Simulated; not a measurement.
## Hg on an Al site in AlN, calculated

Level of theory: PBE, collinear spin where a state has unpaired electrons to hold, scalar-relativistic; plane waves to 420 eV (PAW set soft_2), k-mesh 2×2×2 shifted by half a step.

The relaxed host crystal (Kohn–Sham gap 4.03 eV over the whole zone):

```cif
data_structure
_symmetry_space_group_name_H-M 'P 1'
_symmetry_Int_Tables_number 1
_cell_length_a 3.1302
_cell_length_b 3.1302
_cell_length_c 5.0180
_cell_angle_alpha 90.000
_cell_angle_beta 90.000
_cell_angle_gamma 120.000
_cell_volume 42.58
loop_
_atom_site_label
_atom_site_type_symbol
_atom_site_fract_x
_atom_site_fract_y
_atom_site_fract_z
_atom_site_occupancy
Al1 Al 0.66667 0.33333 0.49923 1
Al2 Al 0.33333 0.66667 0.99923 1
N1 N 0.66667 0.33333 0.88077 1
N2 N 0.33333 0.66667 0.38077 1
```

Supercell of 36 atoms, rows of the matrix [[1,-1,-1],[-2,-1,-1],[1,2,-1]] times the cell vectors; Hg on an Al site at (0.667, 0.333, 0.499) in fractions of the cell above. Atoms are relaxed at the host's cell; charged cells sit in a uniform background.

The defect was relaxed in the charges 0, -1. Distances from the Hg atom (Å), by shell of the perfect crystal:

| shell | perfect crystal | state A | state B |
| --- | --- | --- | --- |
| 4 N | 1.91 | 2.20 (2.18 to 2.21) | 2.21 |
| 6 Al | 3.09 | 3.16 (3.08 to 3.23) | 3.15 (3.09 to 3.20) |
| 1 N | 3.10 | 3.22 | 3.22 |
| 6 Al | 3.13 | 3.15 | 3.14 |

| state | moment of the cell (μB) | moment on Hg (μB) | gap of the cell on the mesh (eV) | carriers |
| --- | --- | --- | --- | --- |
| A | 1.00 | 0.08 | 0.00 | level in the gap, partly filled |
| B | 0.00 | 0.00 | 3.79 | none in the bands |

On this mesh the host's own supercell has a gap of 5.22 eV.

Problem. Which state has which charge?

Solution. A has charge 0; B has charge -1.

At charge 0 a level in the gap is left partly filled; a distortion or another spin state could split it and lower the energy.

Formation energy of the neutral defect: 7.43 eV, taking atoms from and to the elements' standard states (no corrections for gases), so it belongs to those chemical potentials alone.

Relaxed cell at charge 0:

```
AlN Hg_Al charge 0
1.0
     4.6953   -2.7108   -5.0180
    -4.6953   -2.7108   -5.0180
     0.0000    5.4217   -5.0180
Hg Al N
1 17 18
Direct
  0.2718 0.2718 0.9385
  0.9423 0.2775 0.2793
  0.6126 0.9423 0.9442
  0.6126 0.2775 0.6090
  0.2775 0.9423 0.2793
  0.9423 0.6126 0.9442
  0.9468 0.9468 0.6135
  0.6133 0.6133 0.2800
  0.2775 0.6126 0.6090
  0.8813 0.2202 0.8869
  0.5609 0.2244 0.2276
  0.2202 0.8813 0.8869
  0.2202 0.2202 0.5480
  0.8905 0.8905 0.2229
  0.5609 0.5609 0.8911
  0.5562 0.8905 0.5572
  0.2244 0.5609 0.2276
  0.8905 0.5562 0.5572
  0.1271 0.1271 0.7938
  0.8204 0.1524 0.1497
  0.4830 0.8204 0.8190
  0.4830 0.1524 0.4870
  0.1524 0.8204 0.1497
  0.8204 0.4830 0.8190
  0.8181 0.8181 0.4848
  0.4858 0.4858 0.1525
  0.1524 0.4830 0.4870
  0.0735 0.4518 0.1185
  0.7630 0.4290 0.4296
  0.4518 0.0735 0.1185
  0.4518 0.4518 0.7402
  0.0940 0.0940 0.4221
  0.7630 0.7630 0.0957
  0.7554 0.0940 0.7606
  0.4290 0.7630 0.4296
  0.0940 0.7554 0.7606
```

Caveats: semilocal functionals make gaps too small, which shifts levels too; small supercell, so energies and levels can be off by tenths of an eV; the atoms kept the symmetry of the start, so a distorted state could lie lower.

Mercury acts here as an acceptor: divalent Hg in place of trivalent Al leaves one hole in the neutral cell, and the added electron fills it. The neutral cell carries a moment of 1.00 μB, but only 0.08 μB sits on Hg, so the hole probably resides mainly in N 2p states, with some Hg admixture, rather than marking a genuine change of the metal's oxidation state.

The main structural effect is size. Hg pushes its nearest nitrogens out from 1.91 to 2.20 Å, while the surrounding Al shells move much less, so most of the misfit is taken up in the first shell. Filling the hole barely alters these distances, as expected if it has little Hg–N bonding or antibonding weight.

The negative cell's gap of 3.79 eV, against 5.22 eV for the host supercell, suggests a defect state within the host gap, but the gap alone can't distinguish a filled N-derived level from an empty Hg 6s-derived one. Without a charge-transition energy, the acceptor's depth and its usefulness for p-type doping remain undetermined.

Cost: 6 of the runs behind this took 1 to 59 s of wall time each (median 4.1 s), on 8 threads of Arm Neoverse V1. Of these: PBE single point (36 atoms), 1.3 s; PBE cell relaxation (4 atoms), 1.7 s; PBE phonon run, 6.6 s; PBE relaxation (2 runs, 36 atoms), 11 to 59 s each. Launch command: `dft run input.yaml --threads 8 --pin off --max-ram 16384MiB --backend cpu --events-out ev --progress --plain --runs-dir out`. This isn't a like-for-like benchmark. The machines were shared, and the program was a development build.
